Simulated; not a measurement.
input.yaml for SrGa₂

```yaml
crystal:
  lattice:
    - [4.3078587094, 0.0, 0.0]
    - [-2.1539293547, 3.7307150782, 0.0]
    - [0.0, 0.0, 4.80054429]
  atoms:
    - { symbol: Sr, position: [0.0, 0.0, 0.0] }
    - { symbol: Ga, position: [0.3333333333, 0.6666666667, 0.5] }
    - { symbol: Ga, position: [0.6666666667, 0.3333333333, 0.5] }
basis:
  ecutwfc: 420
  ecutrho_ratio: 6
kpoints:
  mp_grid: { grid: [6, 6, 4] }
hamiltonian:
  xc: lda
scf:
  occupations: { method: gaussian, width: 0.1 }
output:
  forces: true
  stress: true
  eigenvalues: true
```

Command:

```bash
dft run input.yaml --threads 1 --pin off --max-ram 1331MiB --backend cpu --events-out ev --progress --plain --runs-dir out
```

From the log (HF is the Harris–Foulkes energy, dr2 the density residual in eV):

```text
Pseudopotential: Sr, paw, valence charge 10, recommended cutoff 420 eV (normal)
Pseudopotential: Ga, paw, valence charge 13, recommended cutoff 420 eV (normal)
Crystal: 3 atoms, lattice volume = 77.151 Å³
Basis set: ecut = 420 eV, 1499 PW (Γ)
Bands: 22, of which v1, the nominal top of the filled ones, is band 18 counted from 1 (17 counted from 0)
Symmetry: 24 space group operations
Space group: P6/mmm (ITA 191), of the structure as read, at distance tolerance 4.3e-5 Å
k-points: 21 of 144
PAW frozen core: Sr, regenerated for the run's functional, and the local potential with it (the file was generated under x = pbe(κ = 0.804, μ = 0.2195), c = pbe(β = 0.0667))
PAW frozen core: Ga, regenerated for the run's functional, and the local potential with it (the file was generated under x = pbe(κ = 0.804, μ = 0.2195), c = pbe(β = 0.0667))
Initial density: superposition of atomic densities, corrected by the library's trained network
SCF iter   1: HF=-10859.839855 eV  Δρ=6.00e-3  dr2=2.38e-2
SCF iter   2: HF=-10859.834319 eV  Δρ=2.88e-3  dr2=3.61e-3
SCF iter   3: HF=-10859.833501 eV  Δρ=6.97e-4  dr2=2.86e-4
SCF iter   4: HF=-10859.833492 eV  Δρ=2.10e-4  dr2=4.54e-5
SCF iter   5: HF=-10859.833469 eV  Δρ=1.08e-4  dr2=1.07e-5
SCF iter   6: HF=-10859.833467 eV  Δρ=2.90e-5  dr2=1.25e-6
SCF iter   7: F=-10859.833467 eV  HF=-10859.833467 eV  Δρ=4.78e-6  dr2=3.48e-8
SCF 1 converged in 7 iterations: F = -10859.833467 eV  dr2 = 3.48e-8
SCF converged after 7 iterations
Free energy (F): -10859.833467 eV
E sigma→0 (E₀):  -10859.827224 eV
Entropy (-TS):   -0.012486 eV (-4.162 meV/atom)
Fermi energy:    7.768429 eV
--- Forces (eV/Å), atoms counted from 1 ---
  atom   1  Sr    -0.00000000     0.00000000     0.00000000
  atom   2  Ga     0.00000000    -0.00000000    -0.00000000
  atom   3  Ga     0.00000000     0.00000000     0.00000000
--- Stress (GPa, compression-positive) ---
       -3.244372      -0.000000       0.000000
       -0.000000      -3.244372       0.000000
        0.000000       0.000000      -2.951410
  P = ⅓ Tr σ = -3.1467 GPa (-31.467 kbar)
```

These settings were drawn at random to show what each does; none of the numbers is a converged property of the crystal.

Wall time of the runs with 3 atoms in the input: LDA single point, 4.5 s; PBE single point, 4.7 s. They ran on one thread (processor not recorded). This isn't a like-for-like benchmark. The program was a development build.
